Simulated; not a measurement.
**Se: stiffness from a series of strains**

```yaml
crystal:
  lattice:
    - [4.35517, 0.00000, 0.00000]
    - [-2.17758, 3.77169, 0.00000]
    - [0.00000, 0.00000, 4.94945]
  atoms:
    - { symbol: Se, position: [0.21700, 0.00000, 0.16667] }
    - { symbol: Se, position: [0.00000, 0.21700, 0.83333] }
    - { symbol: Se, position: [0.78300, 0.78300, 0.50000] }
```

Atoms are numbered in the order listed.

The conventional cell has a = 4.355 Å, b = 4.355 Å, c = 4.949 Å, α = 90.00°, β = 90.00°, γ = 120.00°. Se (atom 1) has 2 Se at 2.32 Å as nearest neighbours.

The geometry is COD entry 9008579, unchecked; take it as a test cell.

Method: DFT, PBE, all-electron LAPW, scalar-relativistic.

Sampling and basis: a Γ-centred 8×8×6 k mesh, Fermi–Dirac smearing of 0.03 eV, basis error target 0.5 meV/atom, no spin polarisation.

The strain is applied along the Cartesian axes of the cell as listed (γ is the engineering shear, twice εxy = εyz = εzx). Fractional coordinates are held (clamped ions).

σ is the change of stress from the unstrained cell, whose pressure is 5.52 GPa (positive in compression); in σ tension is positive, so slopes are stress–strain coefficients at that pressure.

Only quantities that a quadratic follows smoothly over the whole series are listed; rougher ones are left out.

```tsv
γ	σxy (GPa)	σyz (GPa)
-0.0300	0.35	-1.71
-0.0100	0.12	-0.56
0.0000	0.00	0.00
0.0100	-0.12	0.55
0.0200	-0.24	1.09
0.0300	-0.37	1.62
```

Task: Fit the series and read off the stiffness at zero strain.

Result: Least-squares fits y = p0 + p1 x + p2 x² to the rows give σxy (GPa): p1 = -12, p2 = -12; σyz (GPa): p1 = 55.5, p2 = -50.

Task: One run, at γ = -0.0200, is withheld. Predict its row.

Result: The fits give 0.24, -1.13; the run gave 0.23, -1.13.

Cost: 7 timed runs behind this (inputs of 3 atoms) needed 2.7 to 3.5 min of wall time each (median 3.2 min), on one thread of Intel Xeon 6975P-C (Granite Rapids), where recorded. Launch command of the longest: `dft run input.yaml --threads 1 --pin off --max-ram 4096MiB --backend cpu --events-out ev --progress --plain --runs-dir out`. Some hosts were shared with other jobs. The program was a development build.
